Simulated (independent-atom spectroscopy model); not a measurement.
TlBr: microprobe k-ratios

Material: TlBr, density 6.324 g/cm³ (from a DFT-relaxed cell). k-ratios are calculated against notional pure-element standards by Monte Carlo with 8000 tracks; absorption is included, secondary fluorescence is not, and H to Be give no line.

Input settings:

```yaml
task: "epma"
elements: ["Tl", "Br"]
counts: [1, 1]
density: 6.324   # g/cm^3
beam_energy: 10.0   # keV
take_off_angle: 52.5   # deg
```

Beam 10 keV at normal incidence, take-off angle 52.5°.

```
 line  mass share (%)  k-ratio  k / mass fraction  escaping fraction  mean depth (nm)
Tl Mα            71.9    0.647               0.90               0.86              140
Br Lα            28.1    0.293               1.04               0.80              150
```

Run: 0.34 s of CPU time on 1 thread of Intel(R) Xeon(R) Processor @ 2.60GHz (shared host), peak memory 0.87 GiB. The time includes the standards where they had not yet been cached.
